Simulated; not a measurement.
# Sr2Fe2S2OF2: frozen-core PAW against all-electron methods

```
Sr Fe S O F
1.0
    -2.02000    2.02000    8.99900
     2.02000   -2.02000    8.99900
     2.02000    2.02000   -8.99900
Sr Fe S O F
2 2 2 1 2
Direct
  0.67100 0.67100 0.00000
  0.32900 0.32900 0.00000
  0.00000 0.50000 0.50000
  0.50000 0.00000 0.50000
  0.09381 0.09381 0.00000
  0.90619 0.90619 0.00000
  0.50000 0.50000 0.00000
  0.25000 0.75000 0.50000
  0.75000 0.25000 0.50000
```

Atom numbers follow the list: Sr1, Sr2, Fe3, Fe4, S5, S6, O7, F8, F9.

The conventional cell has a = 4.040 Å, b = 4.040 Å, c = 17.998 Å, α = 90.00°, β = 90.00°, γ = 90.00°. Around Sr (atom 1) lie 4 F at 2.47 Å. Fe (atom 3) is surrounded by 2 O at 2.02 Å. S (atom 5) has 4 Fe at 2.63 Å as nearest neighbours. O (atom 7) has 4 Fe at 2.02 Å as nearest neighbours. Around F (atom 8) lie 4 Sr at 2.47 Å.

The cell is a measured one (Crystallography Open Database entry 4107934); the temperature and pressure of the measurement aren't taken into account, and nothing was relaxed.

Semilocal functionals without U often leave such compounds metallic or with too small a gap, and the real magnetic order may differ.

The magnetic state is the one reached from the start moments; no search over orders was made, so it needn't be the ground state.

All numbers are computed: DFT, PBE, PAW with the program's default frozen-core files, scalar-relativistic; DFT, PBE, all-electron LAPW, scalar-relativistic.

For PAW: a Γ-centred 10×10×10 k mesh, Fermi–Dirac smearing of 0.03 eV, cutoff 420 eV, spin-polarised from start moments Fe3 3, Fe4 3 μB. LAPW targets a basis error of 1 meV/atom. The runs share mesh, smearing and spin set-up. Plane-wave (PAW) pressures include the program's estimate of the Pulay term.

Stress and pressure are positive in compression.

Levels count from the Fermi level.

PAW results:

```
                              quantity     PAW
                        pressure (GPa)    0.32
                       stress xx (GPa)    0.01
                       stress zz (GPa)    0.95
                force on Sr1, z (eV/Å)  -0.116
                 force on S5, z (eV/Å)  -0.159
               moment of the cell (μB)   7.900
highest filled spin-up level at X (eV)  -0.457
  lowest empty spin-up level at X (eV)   0.025
highest filled spin-up level at P (eV)  -0.457
  lowest empty spin-up level at P (eV)   0.027
highest filled spin-up level at N (eV)  -0.225
  lowest empty spin-up level at N (eV)   2.999
```

Problem. What does full-potential LAPW give for the same quantities?

Solution. 
```tsv
quantity	LAPW
pressure (GPa)	0.26
stress xx (GPa)	-0.03
stress zz (GPa)	0.86
force on Sr1, z (eV/Å)	-0.119
force on S5, z (eV/Å)	-0.176
moment of the cell (μB)	7.864
highest filled spin-up level at X (eV)	-0.442
lowest empty spin-up level at X (eV)	0.045
highest filled spin-up level at P (eV)	-0.442
lowest empty spin-up level at P (eV)	0.047
highest filled spin-up level at N (eV)	-0.206
lowest empty spin-up level at N (eV)	3.015
```

Of two timed runs behind this (inputs of 9 atoms), the shorter took 52 s of wall time and the longer 7.5 min, on 4 threads of AMD EPYC 9R14 (Zen 4). Launch command: `dft run input.yaml --threads 4 --pin off --max-ram 16384MiB --backend cpu --events-out ev --progress --plain --runs-dir out`. The hosts were shared, and the program was a development build.
